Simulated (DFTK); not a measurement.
## SiRu under changes of volume

One of the cells (12.399 Å³/atom); the others are scaled copies at fixed shape and fractional positions:

```
Ru Si
1.0
     2.91612    0.00000    0.00000
     0.00000    2.91612    0.00000
     0.00000    0.00000    2.91612
Ru Si
1 1
Direct
  0.00000 0.00000 0.00000
  0.50000 0.50000 0.50000
```

The cell comes from a database or a generator and needn't be the stable form of this composition.

- Program: DFTK 0.8.2
- Functional: PBE
- Potentials or basis: dojo.nc.sr.pbe.v0_4_1.standard.upf (PBE)
- Cutoff: 1143 eV
- k mesh: 9 × 9 × 9
- Occupations: fermi-dirac, width 0.05 eV
- Spin: no spin polarisation

```csv
volume (Å³/atom),energy over the lowest point (meV/atom),pressure (GPa)
11.655,77.23,26.0
11.903,42.62,18.7
12.151,?,?
12.399,5.01,6.0
12.647,0.00,0.5
12.895,2.94,-4.3
13.143,13.00,-8.6
```

Q: What does the run at 12.151 Å³/atom give?

A: Energy over the lowest point 18.88 meV/atom; pressure 12.0 GPa.

Worked out: A Birch-Murnaghan fit of order 3 (a polynomial in V^(-2/3)) to the other rows has its minimum at 12.68 Å³/atom with B0 = V·E''(V) = 259 GPa and B' = 4.4. It gives 18.90 meV/atom at 12.151 Å³/atom, against the run's 18.88, and -dE/dV = 12.0 GPa, against 12.0.

Energies are extrapolated to zero smearing.

Run times: 7 timed runs behind this (PBE single point; inputs of 2 atoms) took 69 to 74 s of wall time each (median 69 s), on one thread of AMD EPYC 7571. Launch command: `julia --threads=1 run.jl`. The hosts were shared with other jobs, which can slow a run.
